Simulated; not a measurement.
## NbSiAs from LDA upwards

The starting cell is an entry of the Crystallography Open Database (1973):

```
Nb Si As
1.0
     3.49080    0.00000    0.00000
     0.00000    3.49080    0.00000
     0.00000    0.00000    7.89920
Nb Si As
2 2 2
Direct
  0.50000 0.00000 0.25580
  0.00000 0.50000 0.74420
  0.00000 0.00000 0.00000
  0.50000 0.50000 0.00000
  0.50000 0.00000 0.61170
  0.00000 0.50000 0.38830
```

Atoms and cell were relaxed at zero pressure with plane-wave PAW DFT (one set of PAW datasets, made under PBE, for all functionals; 420 eV, r2SCAN 500 eV; 9×9×4 Γ-centred mesh, fermi-dirac occupations of width 0.100 eV; no spin polarisation, no spin-orbit coupling, no dispersion correction), keeping the symmetry (P4/nmm, No. 129).

Problem. What cells and energies do LDA, PBEsol, PBE, r2SCAN give?

Solution. The relaxed conventional cells:

```json
{"functional": "LDA", "a (Å)": "3.456", "c (Å)": "7.829", "volume (Å³/atom)": "15.58", "formation energy (eV/atom)": "-0.686"}
{"functional": "PBEsol", "a (Å)": "3.476", "c (Å)": "7.877", "volume (Å³/atom)": "15.86", "formation energy (eV/atom)": "-0.682"}
{"functional": "PBE", "a (Å)": "3.511", "c (Å)": "7.959", "volume (Å³/atom)": "16.35", "formation energy (eV/atom)": "-0.602"}
{"functional": "r2SCAN", "a (Å)": "3.504", "c (Å)": "7.920", "volume (Å³/atom)": "16.21", "formation energy (eV/atom)": "-0.642"}
{"functional": "the entry", "a (Å)": "3.491", "c (Å)": "7.899", "volume (Å³/atom)": "16.04", "formation energy (eV/atom)": "–"}
```

LDA gives the smallest volume and PBE the largest, 4.9 % more, the usual order, since LDA overbinds and PBE's gradient terms loosen the lattice. Against the entry's volume: LDA -2.9 %, PBEsol -1.2 %, PBE +1.9 %, r2SCAN +1.0 %; r2SCAN and PBEsol come about as near. The formation energies span 0.08 eV an atom, lowest under LDA.

Caveats: each relaxation keeps the start's symmetry, so a distorted cell may lie lower; computed cells are at 0 K with fixed nuclei, while the entry holds thermal expansion, often some tenths of a per cent in volume and more in soft crystals; formation energies are at zero smearing against the elements' usual phases under the same functional, gases as free molecules, uncorrected.

Cost: 5 timed runs behind this (inputs of 6 atoms) took 21 to 81 s of wall time each (median 31 s), on 2 threads of Arm Neoverse V2 or Intel Xeon Platinum 8259CL (Skylake/Cascade Lake). Launch command: `dft run input.yaml --threads 2 --pin off --max-ram 5632MiB --backend cpu --events-out ev --progress --plain --runs-dir out`. The hosts were shared, and the program was a development build.
